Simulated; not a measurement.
**TiAu under changes of volume**

One of the cells (17.228 Å³/atom); the others are scaled copies at fixed shape and fractional positions:

```
CELL_PARAMETERS angstrom
3.25400 0.00000 0.00000
0.00000 3.25400 0.00000
0.00000 0.00000 3.25400
ATOMIC_POSITIONS crystal
Au 0.00000 0.00000 0.00000
Ti 0.50000 0.50000 0.50000
```

Measurements of this composition are mostly on another form, of space group No. 51.

| Quantity | Value |
| --- | --- |
| Program | unnamed code |
| Functional | r2SCAN |
| Potentials or basis | all-electron LAPW, scalar-relativistic |
| Cutoff | 245 eV (chosen from the basis error) |
| Basis error allowed | 0.001 eV/atom |
| k mesh | 8 × 8 × 8 |
| Occupations | fermi-dirac, width 0.05 eV |
| Spin | no spin polarisation |

| volume (Å³/atom) | energy over the lowest point (meV/atom) | pressure (GPa) |
| --- | --- | --- |
| 16.194 | ? | ? |
| 16.538 | 6.41 | 4.9 |
| 16.883 | 0.00 | 1.4 |
| 17.228 | 0.68 | -1.8 |
| 17.572 | 7.68 | -4.5 |
| 17.917 | 20.32 | -7.0 |
| 18.261 | 37.98 | -9.2 |

Question: What does the run at 16.194 Å³/atom give?

Answer: Energy over the lowest point 20.77 meV/atom; pressure 8.8 GPa.

Worked out: A Birch-Murnaghan fit of order 3 (a polynomial in V^(-2/3)) to the other rows has its minimum at 17.02 Å³/atom with B0 = V·E''(V) = 155 GPa and B' = 4.6. It gives 20.71 meV/atom at 16.194 Å³/atom, against the run's 20.77, and -dE/dV = 8.6 GPa, against 8.8.

Energies are extrapolated to zero smearing.

Cost: 7 timed runs behind this (r2SCAN single point; inputs of 2 atoms) took 19 to 21 s of wall time each (median 20 s), on one thread of Arm Neoverse V1. Launch command: `dft run input.yaml --threads 1 --pin off --max-ram 3072MiB --backend cpu --events-out ev --progress --plain --runs-dir out`. The hosts were shared, and the program was a development build.
